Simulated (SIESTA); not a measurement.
## SrTe in SIESTA: the effect of pseudo set

SrTe:

```
Te Sr
1.0
     4.08792    0.00000    0.00000
     0.00000    4.08792    0.00000
     0.00000    0.00000    4.08792
Te Sr
1 1
Cartesian
  2.0440 2.0440 2.0440
  0.0000 0.0000 0.0000
```

The cell comes from a database or a generator and needn't be the stable form of this composition.

Alike in all runs:

| Property | Result |
| --- | --- |
| Program | SIESTA 5.4.2 |
| Task | relaxation of cell and atoms |
| Functional | PBE |
| Basis | DZP (energy shift 0.003 Ry; two zetas on semicore shells; d shell added on Sr) |
| Grid cutoff | 500 Ry |
| Energy shift | 0.003 Ry |
| k mesh | 7 × 7 × 7 |
| Occupations | fermi-dirac, width 0.05 eV |
| Spin | no spin polarisation |

Each run relaxes the cell or the atoms first.

```csv
pseudo set,relaxed volume (Å³/atom),gap on the mesh (eV)
PseudoDojo 0.4 standard,34.16,0.82
PseudoDojo 0.4 stringent,?,?
PseudoDojo 0.5 standard,34.16,0.82
SG15 1.2,34.16,0.92
SPMS 1.0,34.02,0.88
unnamed-code NC,34.16,0.82
```

Task: What does the run with pseudo set PseudoDojo 0.4 stringent give?

Result: Relaxed volume 33.59 Å³/atom; gap on the mesh 0.95 eV.

Caveats: spin-orbit coupling is left out, which moves the levels of the heavy elements; an odd mesh through Γ misses points on the zone boundary, where band edges often lie; the basis of atomic orbitals isn't converged, which shifts pressures, moduli and gaps; the relaxation stopped at its first step, so nothing moved (some runs); short orbitals over semicore shells can move pressures by several GPa (some runs); the valence orbitals were made in a potential fitted to the semicore shell under them, which widens gaps by tenths of an eV or more (some runs).

The runs don't all hold the same shells in valence.

Cost: 6 timed runs behind this (PBE cell relaxation; inputs of 2 atoms) needed 27 s to 2.2 min of wall time each (median 30 s), on one thread of Arm Neoverse V2. Launch command of the longest: `siesta SrTe.fdf > SrTe.out 2>&1`. The hosts were shared, so the times are rough.
